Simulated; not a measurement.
## What a change of settings does to a run on TlBiTe$_{2}$

Structure from Materials Project entry mp-27438 (possibly hypothetical), not relaxed further. The listed cell was then made from it by scaling, straining or moving an atom.

First run: DFT, PBEsol, PAW with the program's default frozen-core files, scalar-relativistic.

Command: `dft run input.yaml --threads 1 --pin off --max-ram 4096MiB --backend cpu --events-out ev --progress --plain --runs-dir out` The run took 28 s on 1 thread of Arm Neoverse V1 (shared host), peak memory 0.64 GiB.

```yaml
crystal:
  lattice:
    - [2.2456795105, 1.2965436699, 7.8561511902]
    - [-2.2456795105, 1.2965436699, 7.8561511902]
    - [0.0, -2.5930873398, 7.8561511902]
  atoms:
    - { symbol: Tl, position: [0.5, 0.5, 0.5] }
    - { symbol: Bi, position: [0.0, 0.0, 0.0] }
    - { symbol: Te, position: [0.74066475, 0.74066475, 0.74066475] }
    - { symbol: Te, position: [0.25933525, 0.25933525, 0.25933525] }
kpoints:
  mp_grid: { grid: [8, 8, 8] }
scf:
  occupations: { method: fermi_dirac, width: 0.03 }
hamiltonian:
  xc: pbesol
  pseudopotentials: { kind: paw }
output:
  forces: true
  stress: true
  eigenvalues: true
  efg: { contact_densities: true }
  write_density: true
  write_potential: true
  elf: true
  volumetric_format: npy
```

Result: converged; pressure -0.12 GPa; largest force 0.186 eV/Å; gap on the k mesh 0.31 eV; 7 SCF iterations.

Spin–orbit coupling is left out, though it moves levels of the heavy atoms by tenths of an eV or more.

The input is then changed:

```diff
@@ -13,6 +13,7 @@
 scf:
   occupations: { method: fermi_dirac, width: 0.03 }
+  lower_state_search: light
 hamiltonian:
-  xc: pbesol
+  xc: lda
   pseudopotentials: { kind: paw }
 output:
```

**Question.** What does the second run give?

**Answer.** It converged; pressure -1.37 GPa; largest force 0.173 eV/Å; gap on the k mesh 0.30 eV; 6 SCF iterations.
